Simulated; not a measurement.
## Trial inputs on CaHg

All trials start from this input:

```yaml
crystal:
  lattice:
    - [3.75465468, 0.0, 0.0]
    - [0.0, 3.75465468, 0.0]
    - [0.0, 0.0, 3.75465468]
  atoms:
    - { symbol: Ca, position: [0.0, 0.0, 0.0] }
    - { symbol: Hg, position: [0.5, 0.5, 0.5] }
basis:
  ecutwfc: 420
kpoints:
  mp_grid: { grid: [6, 6, 6] }
hamiltonian:
  xc: pbe
scf:
  occupations: { method: gaussian, width: 0.1 }
output:
  forces: true
  stress: true
  eigenvalues: true
```

Command:

```bash
dft run input.yaml --threads 1 --pin off --max-ram 1331MiB --backend cpu --events-out ev --progress --plain --runs-dir out
```

The run converges in 6 SCF iterations on 20 irreducible k-points: pressure 1.80 GPa, no gap.

These settings were drawn at random to show what each does; none of the numbers is a converged property of the crystal. Each trial's input is given as a difference from the reference's; energies are extrapolated to zero smearing where there is one, and pressure is positive in compression. Charged cells sit in a uniform background, and their pressures hang on that convention.

Trial 1:

```diff
+total_charge: -1
 basis:
+  precision: f64
 kpoints:
-  mp_grid: { grid: [6, 6, 6] }
+  mp_grid: { grid: [4, 4, 4], shift: [0.5, 0.5, 0] }
 hamiltonian:
+  hubbard: { sites: [{ species: Hg, l: d, u: 7.6, j: 0.88 }] }
```

The run converges in 8 SCF iterations on 9 irreducible k-points: pressure -6.11 GPa (with the neutralising background of the charged cell), no gap. It warns that the count of filled bands differs between k-points; that the mesh lowers the symmetry. Under a U the state reached may not be the lowest.

Trial 2:

```diff
 basis:
+  ecutrho_ratio: 6
 hamiltonian:
+  hubbard: { sites: [{ species: Hg, l: d, u_eff: 2.5 }] }
```

The run converges in 8 SCF iterations on 20 irreducible k-points: pressure 2.00 GPa, no gap. It warns that the count of filled bands differs between k-points.

Trial 3:

```diff
 basis:
-  ecutwfc: 420
+  ecutwfc: 60
 kpoints:
-  mp_grid: { grid: [6, 6, 6] }
+  mp_grid: { grid: [1, 1, 1] }
 hamiltonian:
+  hubbard: { sites: [{ species: Hg, l: d, u_eff: 1.0 }] }
 scf:
+  eigensolver: { real_solve: false }
+  max_iter: 92
```

The run converges in 10 SCF iterations on 1 irreducible k-point: pressure -39.57 GPa (unreliable at so low a cutoff). It warns that the cutoff lies under the recommended one, 420 eV for these potentials.

Trial 4 (volume scaled):

```diff
 crystal:
   lattice:
-    - [3.75465468, 0.0, 0.0]
-    - [0.0, 3.75465468, 0.0]
-    - [0.0, 0.0, 3.75465468]
+    - [3.3621066218, 0.0, 0.0]
+    - [0.0, 3.3621066218, 0.0]
+    - [0.0, 0.0, 3.3621066218]
 basis:
+  ecutrho_ratio: 6
 kpoints:
-  mp_grid: { grid: [6, 6, 6] }
+  mp_grid: { grid: [2, 2, 2] }
 hamiltonian:
-  xc: pbe
+  xc: blyp
 scf:
-  occupations: { method: gaussian, width: 0.1 }
+  occupations: { method: fermi_dirac, width: 0.0012 }
+  mixing: { algorithm: msr1, preconditioner: kerker }
+  max_iter: 60
```

The run converges in 7 SCF iterations on 4 irreducible k-points: pressure 38.69 GPa, no gap.

Trial 5 (atoms moved):

```diff
 crystal:
   atoms:
-    - { symbol: Ca, position: [0.0, 0.0, 0.0] }
-    - { symbol: Hg, position: [0.5, 0.5, 0.5] }
+    - { symbol: Ca, position: [-0.0066207085, -0.0068813523, -0.0014400699] }
+    - { symbol: Hg, position: [0.4978375107, 0.4920776674, 0.5117919393] }
+total_charge: -0.5
 basis:
-  ecutwfc: 420
+  ecutwfc: 490
+  xc_grid: 4
 kpoints:
-  mp_grid: { grid: [6, 6, 6] }
+  mp_grid: { kspacing: 0.93 }
 scf:
-  occupations: { method: gaussian, width: 0.1 }
+  occupations: { method: tetrahedron }
 output:
+  efg: {}
```

The run converges in 8 SCF iterations on 8 irreducible k-points: pressure -1.68 GPa (with the neutralising background of the charged cell), largest force 0.055 eV/Å, no gap. It warns that the printed bands weren't solved further after the SCF; that field gradients leave spin–orbit coupling out; that forces and stress under tetrahedra may miss the energy's slope.

Trial 6:

```diff
 basis:
+  ecutrho_ratio: 5
 scf:
+  mixing: { algorithm: msr1 }
+  initial_density: { chi_scale: 0, normalization: atom }
+  max_iter: 57
```

The run converges in 7 SCF iterations on 20 irreducible k-points: energy 0.01 meV per atom above the reference, pressure 1.80 GPa, no gap.

Trial 7 (volume scaled):

```diff
 crystal:
   lattice:
-    - [3.75465468, 0.0, 0.0]
-    - [0.0, 3.75465468, 0.0]
-    - [0.0, 0.0, 3.75465468]
+    - [3.6583387019, 0.0, 0.0]
+    - [0.0, 3.6583387019, 0.0]
+    - [0.0, 0.0, 3.6583387019]
```

The run converges in 7 SCF iterations on 20 irreducible k-points: energy 44.0 meV per atom above the reference, pressure 5.63 GPa, no gap.

Trial 8:

```diff
 basis:
-  ecutwfc: 420
+  ecutwfc: 40
 hamiltonian:
+  dispersion: ts
 scf:
+  n_extra_bands: 8
+  max_iter: 64
```

The program refuses the input:

```text
Error: YAML parse error: error: line 15 column 15: hamiltonian.dispersion: `ts` is not `none`, `rvv10`, `d3bj`, `d3bjatm`, `d4` or a map `{method: …, s8: …, a1: …, a2_bohr: …}` (numbers without units, a2 in bohr) or `{method: …, functional: …}`
```

Next try, with these keys changed back:

```diff
 hamiltonian:
-  dispersion: ts
```

The run converges in 10 SCF iterations on 20 irreducible k-points: energy 740 eV per atom above the reference, pressure -3053 GPa (unreliable at so low a cutoff), no gap. It warns that the cutoff lies under the recommended one, 420 eV for these potentials.

Wall times with 2 atoms in the input, where recorded: BLYP single point, 1.7 s; PBE single point (5 runs), 1.2 to 6.7 s each; PBE+U single point (3 runs), 2.6 to 5.7 s each. They ran on one thread (processor not recorded). The times give a sense of scale, and aren't a controlled comparison. The program was a development build.
